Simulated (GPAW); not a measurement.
AlCo3:

```
Co Al
1.0
     3.57495    0.00000    0.00000
     0.00000    3.57495    0.00000
     0.00000    0.00000    3.57495
Co Al
3 1
Direct
  0.00000 0.50000 0.50000
  0.50000 0.00000 0.50000
  0.50000 0.50000 0.00000
  0.00000 0.00000 0.00000
```

The cell comes from a database or a generator and needn't be the stable form of this composition.

- Program: GPAW 26.7.0
- Task: relaxation of cell and atoms
- Functional: PBEsol
- Potentials or basis: PAW data sets generated in the run's folder for this functional
- Cutoff: 600 eV
- Basis: pw
- k mesh: 6 × 6 × 6
- Occupations: fermi-dirac, width 0.05 eV
- Spin: collinear spin, ferromagnetic start
- Starting moments: [2.0, 2.0, 2.0, 0.0] μB

At the start: pressure -7.2 GPa; volume 11.42 Å³/atom.

Where does the relaxation end?

Over 4 steps the energy falls by 6.9 meV/atom and the volume is 11.01 Å³/atom (-3.6 %); space group Pm-3m (No. 221, to 0.05 Å); moment 3.73 μB per cell.

The path:
```csv
step,energy change (eV),largest force (eV/Å),pressure (GPa),volume (Å³)
1,0.0000,0.0000,-7.16,45.69
2,-0.0086,0.0000,-6.19,45.44
3,-0.0267,0.0000,0.40,43.95
4,-0.0277,0.0000,0.00,44.04
```

Final structure:
```yaml
crystal:
  lattice:
    - [3.53135, 0.00000, 0.00000]
    - [0.00000, 3.53135, 0.00000]
    - [0.00000, 0.00000, 3.53135]
  atoms:
    - { symbol: Co, position: [0.00000, 0.50000, 0.50000] }
    - { symbol: Co, position: [0.50000, 0.00000, 0.50000] }
    - { symbol: Co, position: [0.50000, 0.50000, 0.00000] }
    - { symbol: Al, position: [0.00000, 0.00000, 0.00000] }
```

Caveat: each step starts from the last one's moments, so a moment once lost doesn't come back; the real-space grid changes only in steps as the cell moves.

Run time: the PBEsol cell relaxation behind this (4 atoms in its input) took 2.8 min of wall time on one thread of Arm Neoverse V1. The host was shared, so the time is rough.
